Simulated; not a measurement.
Wanted: the native input for a run.

- Task: relaxation of cell and atoms
- Functional: PBE
- Potentials or basis: built-in PAW
- Cutoff: 420 eV (not typed: the program's choice for these potentials)
- k mesh: 7 × 7 × 7
- Occupations: fermi-dirac, width 0.05 eV
- Spin: no spin polarisation
- Target pressure: 2 GPa
- Target pressure (GPa): 2

The system is TaF3.

```
Ta F
1.0
     3.90120    0.00000    0.00000
     0.00000    3.90120    0.00000
     0.00000    0.00000    3.90120
Ta F
1 3
Direct
  0.00000 0.00000 0.00000
  0.00000 0.00000 0.50000
  0.00000 0.50000 0.00000
  0.50000 0.00000 0.00000
```

These files were run (other wordings do the same):

input.yaml

```yaml
crystal:
  lattice:
    - [3.9012, 0.0, 0.0]
    - [0.0, 3.9012, 0.0]
    - [0.0, 0.0, 3.9012]
  atoms:
    - { symbol: Ta, position: [0.0, 0.0, 0.0] }
    - { symbol: F, position: [0.0, 0.0, 0.5] }
    - { symbol: F, position: [0.0, 0.5, 0.0] }
    - { symbol: F, position: [0.5, 0.0, 0.0] }
hamiltonian:
  xc: pbe
  pseudopotentials: { kind: paw }
kpoints:
  mp_grid: { grid: [7, 7, 7] }
scf:
  occupations: { method: fermi_dirac, width: 0.05 }
output:
  forces: true
  stress: true
  eigenvalues: true
relax:
  f_tol: 0.01
  max_steps: 40
  cell: { stress_tol: 0.05, p_target: 2.0 }
```

Potentials or basis: built-in PAW.

Command:

```bash
$ dft run input.yaml --threads 2 --pin off --max-ram 5632MiB --backend cpu --events-out ev --progress --plain --runs-dir out
```

It gave:

The relaxed volume is 17.23 Å³/atom. The relaxed cell is a = 4.100 Å, b = 4.100 Å, c = 4.100 Å, α = 90.00°, β = 90.00°, γ = 90.00°. The space group after relaxing (to 0.05 Å) is Pm-3m (No. 221), the energy change on relaxing (the enthalpy is what falls) is -184.4 meV/atom and the ionic steps are 8. The pressure after relaxing is 2.0 GPa and the band gap on the k mesh is none (metal or under the smearing width).

Caveat: the volume moved by over 15 %; the plane-wave basis is chosen anew once the cell has moved, so the energies of steps on either side of that aren't comparable; the pressure holds a Pulay correction of +0.5 GPa for the finite cutoff.

Wall time 14 s on 2 threads of Arm Neoverse N1, on a shared host, peak memory 0.33 GiB.
